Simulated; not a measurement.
Crystal: TaSb2.

```
Ta Sb
1.0
     5.13767   -1.84888    0.00000
     5.13767    1.84888    0.00000
    -4.24569    0.00000    7.19933
Ta Sb
2 4
Direct
  0.15114 0.15114 0.18899
  0.84886 0.84886 0.81101
  0.59538 0.59538 0.88969
  0.40462 0.40462 0.11031
  0.85172 0.85172 0.46470
  0.14828 0.14828 0.53530
```

The cell is a database's computed one.

```yaml
Program: an electronic-structure code
Task: relaxation of cell and atoms
Functional: BLYP
Potentials_or_basis: built-in PAW
Cutoff: "420 eV (not typed: the program's choice for these potentials)"
k_mesh: 8 × 8 × 4
Occupations: fermi-dirac, width 0.05 eV
Spin: no spin polarisation
```

At the start: volume 22.80 Å³/atom.

Problem. How do energy, volume and symmetry change on relaxing?

Solution. It ends after 6 steps and the volume is 24.58 Å³/atom (+7.8 %); space group C2/m (No. 12, to 0.05 Å).

The path:
```csv
step,energy change (eV),largest force (eV/Å),volume (Å³)
1,0.0000,0.1718,136.77
2,-0.0696,0.3151,156.85
3,-0.2279,0.0458,148.83
4,-0.2323,0.0134,147.47
5,-0.2323,0.0040,147.47
6,-0.2352,0.0039,147.47
```

Final structure:
```
Ta Sb
1.0
     5.26726   -1.90667   -0.00617
     5.26726    1.90667   -0.00617
    -4.36143    0.00000    7.34704
Ta Sb
2 4
Direct
  0.15053 0.15053 0.18883
  0.84947 0.84947 0.81117
  0.59446 0.59446 0.89141
  0.40554 0.40554 0.10859
  0.85051 0.85051 0.46373
  0.14949 0.14949 0.53627
```

Caveat: the plane-wave basis is chosen anew once the cell has moved, so the energies of steps on either side of that aren't comparable; the PAW data sets come from PBE, with cores solved anew for the run's functional, which leaves a small shift of forces and pressure.

Time and hardware: a run of the BLYP cell relaxation behind this (6 atoms in its input) took 2.3 min (wall time) on one thread of Intel Xeon at 2.3 GHz, with a peak memory of 0.74 GiB. The command was `dft run input.yaml --threads 1 --pin off --max-ram 3584MiB --backend cpu --events-out ev --progress --plain --runs-dir out`. The host was shared, so the time is rough. The program was a development build.
